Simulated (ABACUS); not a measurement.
# Si (Fd-3m) in ABACUS: settings compared

Aim: see how the results for Si move with the level of theory and the settings. Levels: r2SCAN, MS2, M06-L. Tasks: single point, relaxation of cell and atoms.

Everything below comes from runs of ABACUS 3.10.1. Logs are shortened: lines on timing, memory, paths and dates and some standing lists are left out, and cuts for length are marked.

**1. The crystal as given**

It takes space group Fd-3m (No. 227, cubic). Conventional cell: a = 5.444 Å, b = 5.444 Å, c = 5.444 Å, α = 90.00°, β = 90.00°, γ = 90.00°. Si (site symmetry -43m) has 4 Si at 2.36 Å as nearest neighbours.

**2. Single point, r2SCAN**

INPUT reads:

```
INPUT_PARAMETERS
suffix              Si
calculation         scf
basis_type          pw
pseudo_dir          ./
symmetry            1
dft_functional      MGGA_X_R2SCAN+MGGA_C_R2SCAN
ecutwfc             69
pseudo_rcut         10
nspin               1
nbands              14
ks_solver           dav
smearing_method     fd
smearing_sigma      0.00367493
scf_thr             1e-08
scf_nmax            100
mixing_type         broyden
mixing_beta         0.7
cal_force           1
cal_stress          1
mixing_tau          1
out_chg             1
out_pot             2
out_elf             1
```

STRU reads:

```
ATOMIC_SPECIES
Si 28.0850 Si_ONCV_PBE-1.2.upf

LATTICE_CONSTANT
1.8897261246

LATTICE_VECTORS
0.0000000000 2.7218511865 2.7218511865
2.7218511865 0.0000000000 2.7218511865
2.7218511865 2.7218511865 0.0000000000

ATOMIC_POSITIONS
Direct

Si
0.0
2
0.5000000000 0.5000000000 0.5000000000 1 1 1
0.7500000000 0.7500000000 0.7500000000 1 1 1
```

KPT reads:

```
K_POINTS
0
Gamma
5 5 5 0 0 0
```

Potentials or basis: SG15 ONCV 1.2 PBE, plane waves.

Launch:

```bash
$ OMP_NUM_THREADS=1 mpirun -np 4 abacus > log
```

running log:

```text
ABACUS v3.10.1

               Atomic-orbital Based Ab-initio Computation at UStc

 ------------------------------------------------------------------------------------

 READING GENERAL INFORMATION
                           global_out_dir = OUT.Si/
                           global_in_card = INPUT
                               pseudo_dir = ./
                              orbital_dir =
                                    DSIZE = 4
                                    GSIZE = 1

 READING UNITCELL INFORMATION
                                    ntype = 1
                  lattice constant (Bohr) = 1.88973
              lattice constant (Angstrom) = 1

 READING ATOM TYPE 1
                               atom label = Si
                      L=0, number of zeta = 1
                      L=1, number of zeta = 1
                      L=2, number of zeta = 1
             number of atom for this type = 2

                        TOTAL ATOM NUMBER = 2
DIRECT COORDINATES
    atom                   x                   y                   z     mag                  vx                  vy                  vz
taud_Si1            0.5000000000        0.5000000000        0.5000000000  0.0000        0.0000000000        0.0000000000        0.0000000000
taud_Si2            0.7500000000        0.7500000000        0.7500000000  0.0000        0.0000000000        0.0000000000        0.0000000000

                          Volume (Bohr^3) = 272.157
                             Volume (A^3) = 40.3295

 Lattice vectors: (Cartesian coordinate: in unit of a_0)
                   +0            +2.72185            +2.72185
             +2.72185                  +0            +2.72185
             +2.72185            +2.72185                  +0
 Reciprocal vectors: (Cartesian coordinate: in unit of 2 pi/a_0)
            -0.183699           +0.183699           +0.183699
            +0.183699           -0.183699           +0.183699
            +0.183699           +0.183699           -0.183699
 The esolver type has been set to : ksdft_pw

                PAO radial cut off (Bohr) = 10

 Read in pseudopotential file is Si_ONCV_PBE-1.2.upf
                     pseudopotential type = NC
          exchange-correlation functional = PBE
                 nonlocal core correction = 0
                        valence electrons = 4
                                     lmax = 1
                           number of zeta = 0
                     number of projectors = 4
                           L of projector = 0
                           L of projector = 0
                           L of projector = 1
                           L of projector = 1
 XC functional updated to : MGGA_X_R2SCAN+MGGA_C_R2SCAN
          exchange-correlation functional = MGGA_X_R2SCAN+MGGA_C_R2SCAN
     initial pseudo atomic orbital number = 0

 SETUP THE ELECTRONS NUMBER
            electron number of element Si = 4
      total electron number of element Si = 8
            AUTOSET number of electrons:  = 8
                           occupied bands = 4
                                   NBANDS = 14
                                   NLOCAL = 18

 SETUP THE PLANE WAVE BASIS
 energy cutoff for charge/potential (unit:Ry) = 276
            fft grid for charge/potential = [ 40, 40, 40 ]
                        fft grid division = [ 1, 1, 1 ]
        big fft grid for charge/potential = [ 40, 40, 40 ]
                                     nbxx = 16000
                                     nrxx = 16000

 SETUP PLANE WAVES FOR CHARGE/POTENTIAL
                    number of plane waves = 20995
                         number of sticks = 1015

 PARALLEL PW FOR CHARGE/POTENTIAL
     PROC   COLUMNS(POT)             PW
        1            254           5249
        2            253           5249
        3            254           5248
        4            254           5249
 --------------- sum -------------------
        4           1015          20995
                            number of |g| = 248
                                  max |g| = 24.9377
                                  min |g| = 0.101235

----------- Double Check Mixing Parameters Begin ------------
mixing_type: broyden
mixing_beta: 0.7
mixing_gg0: 1
mixing_gg0_min: 0.1
mixing_ndim: 8
----------- Double Check Mixing Parameters End ------------

 LATTICE VECTORS: (CARTESIAN COORDINATE: IN UNIT OF A0)
                   +0            +2.72185            +2.72185
             +2.72185                  +0            +2.72185
             +2.72185            +2.72185                  +0
                       right hand lattice = 1
                                   NORM_A = 3.84928
[... 23 lines left out ...]
                                       S1 = 6
                                       S3 = 0
                                       S4 = 6
                                       S6 = 0
                              POINT GROUP = T_d
               POINT GROUP IN SPACE GROUP = O_h

 SETUP K-POINTS
                                    nspin = 1
                   Input type of k points = Monkhorst-Pack(Gamma)
                                   nkstot = 125
                       right hand lattice = 1
(for reciprocal lattice: )
                             BRAVAIS TYPE = 2
                     BRAVAIS LATTICE NAME = 02. Cubic I (body-centered)
                                    ibrav = 2
                       right hand lattice = 1
(for k-lattice: )
                             BRAVAIS TYPE = 2
                     BRAVAIS LATTICE NAME = 02. Cubic I (body-centered)
                                    ibrav = 2
                       right hand lattice = 1
                        ROTATION MATRICES = 48
                               nkstot_ibz = 10
K-POINTS REDUCTION ACCORDING TO SYMMETRY
     IBZ    DIRECT_X    DIRECT_Y    DIRECT_Z  WEIGHT  ibz2bz
       1  0.00000000  0.00000000  0.00000000  0.0080       0
       2  0.20000000  0.20000000  0.20000000  0.0640       1
       3  0.40000000  0.40000000  0.40000000  0.0640       2
       4  0.20000000  0.20000000  0.00000000  0.0480       6
       5  0.40000000  0.40000000  0.20000000  0.1920       7
       6 -0.40000000  0.40000000  0.40000000  0.1920       8
       7  0.40000000  0.20000000  0.20000000  0.0960       9
       8  0.40000000  0.40000000  0.00000000  0.0480      12
       9 -0.20000000  0.40000000  0.40000000  0.0960      13
      10 -0.40000000  0.40000000  0.20000000  0.1920      38

                               nkstot now = 10
[... K-POINTS DIRECT COORDINATES: 10 rows ...]

           k-point number in this process = 10
       minimum distributed K point number = 10
[... stars of the k points ...]

[... K-POINTS CARTESIAN COORDINATES: 10 rows ...]

[... K-POINTS DIRECT COORDINATES: 10 rows ...]

 SETUP PLANE WAVES FOR WAVE FUNCTIONS
     energy cutoff for wavefunc (unit:Ry) = 69
              fft grid for wave functions = [ 40, 40, 40 ]
                    number of plane waves = 3479
                         number of sticks = 301

 PARALLEL PW FOR WAVE FUNCTIONS
     PROC   COLUMNS(POT)             PW
        1             75            869
        2             75            869
        3             75            869
        4             76            872
 --------------- sum -------------------
        4            301           3479

 SETUP NONLOCAL PSEUDOPOTENTIALS IN PLANE WAVE BASIS
 Si non-local projectors:
 projector 1 L=0
 projector 2 L=0
 projector 3 L=1
 projector 4 L=1
      TOTAL NUMBER OF NONLOCAL PROJECTORS = 16

 Init Non-Local PseudoPotential table :
 Init Non-Local-Pseudopotential done.

                                     npwx = 663

 -------------------------------------------
 SELF-CONSISTENT
 -------------------------------------------
                                 init_chg = atomic

 PW ALGORITHM --------------- ION=   1  ELEC=   1--------------------------------
 Notice: Threshold on eigenvalues was too large.
 hsover_error=0.08 > DRHO=0.0527583
 Origin diag ethr = 0.01
 New diag ethr = 0.000659478

 Density error is 0.0528359622105
                          Error Threshold = 0.000659478202524
----------------------------------------------------------
     Energy           Rydberg                 eV
----------------------------------------------------------
 E_KohnSham     -15.7574363302       -214.3909199623
 E_Harris       -15.5233348517       -211.2058059447
 E_Fermi        0.4458777332         6.0664777834
----------------------------------------------------------
[... 51 lines left out ...]
 Density error is 1.14799811597e-09
                          Error Threshold = 3.89373107975e-10
----------------------------------------------------------
     Energy           Rydberg                 eV
----------------------------------------------------------
 E_KohnSham     -15.7644783697       -214.4867318262
 E_KS(sigma->0) -15.7644767625       -214.4867099584
 E_Harris       -15.7644779499       -214.4867261134
 E_band         0.4524129597         6.1553941009
 E_one_elec     4.6861832812         63.7587944969
 E_Hartree      1.1249020194         15.3050771549
 E_xc           -4.8189014355        -65.5645176234
 E_Ewald        -16.7566590203       -227.9860421189
 E_entropy(-TS) -0.0000032145        -0.0000437357
 E_descf        0.0000000000         0.0000000000
 E_exx          0.0000000000         0.0000000000
 E_Fermi        0.4741379603         6.4509778986
----------------------------------------------------------

 charge density convergence is achieved
 final etot is -214.48673183 eV
 EFERMI = 6.4509778986 eV
The vacuum level is 8.1432886849 eV

 STATE ENERGY(eV) AND OCCUPATIONS    NSPIN == 1
 1/10 kpoint (Cartesian) = 0.0000 0.0000 0.0000 (663 pws)
       1       -6.50709      0.0160000
       2        6.11127      0.0159821
       3        6.11127      0.0159821
       4        6.11127      0.0159821
       5        8.81982    4.25218e-23
       6        8.81982    4.25218e-23
       7        8.81982    4.25218e-23
       8        9.62343    4.45226e-30
       9        14.2854    1.43017e-70
      10        14.2854    1.43017e-70
      11        14.6312    1.41676e-73
      12        18.0959        0.00000
      13        18.0959        0.00000
      14        18.0959        0.00000
[... 66 lines left out ...]
       1       -3.67171       0.384000
       2      -0.956274       0.384000
       3        2.50813       0.384000
       4        4.28931       0.384000
       5        8.35082    1.20930e-17
       6        11.0250    7.16640e-41
       7        11.2165    1.55424e-42
       8        14.1519    4.95515e-68
       9        15.0080    1.81587e-75
      10        15.0814    4.18635e-76
      11        18.3879        0.00000
      12        21.0284        0.00000
      13        21.5710        0.00000
      14        22.1521        0.00000

[... levels at 4 further k points ...]

------------------------------------------------------------------------------------------
 TOTAL-FORCE (eV/Angstrom)
------------------------------------------------------------------------------------------
                       Si1         0.0000000000         0.0000000000         0.0000000000
                       Si2         0.0000000000         0.0000000000         0.0000000000
------------------------------------------------------------------------------------------

----------------------------------------------------------------
 TOTAL-STRESS (KBAR)
----------------------------------------------------------------
         9.8446132165         0.0000000000         0.0000000000
         0.0000000000         9.8446132165         0.0000000000
         0.0000000000        -0.0000000000         9.8446132165
----------------------------------------------------------------
 TOTAL-PRESSURE: 9.844613 KBAR

 --------------------------------------------
 !FINAL_ETOT_IS -214.4867318262254514 eV
 --------------------------------------------
```

Run time: 5.3 s. Hardware: 4 MPI ranks of Intel Xeon Platinum 8488C (Sapphire Rapids), shared host; peak memory 0.24 GiB.

What came out:

| Item | Value |
| --- | --- |
| Free energy | -214.4867 eV |
| Pressure | 1.0 GPa |
| Band gap on the k mesh | 0.71 eV, indirect (least direct gap 2.71 eV) |

Caveat: the potentials were made for another functional, which shifts forces and pressure; an odd mesh through Γ misses points on the zone boundary, where band edges often lie. r2SCAN opens gaps a little over a GGA but as a rule still falls short of measured ones.

(Part 1 of 2 ends here.)
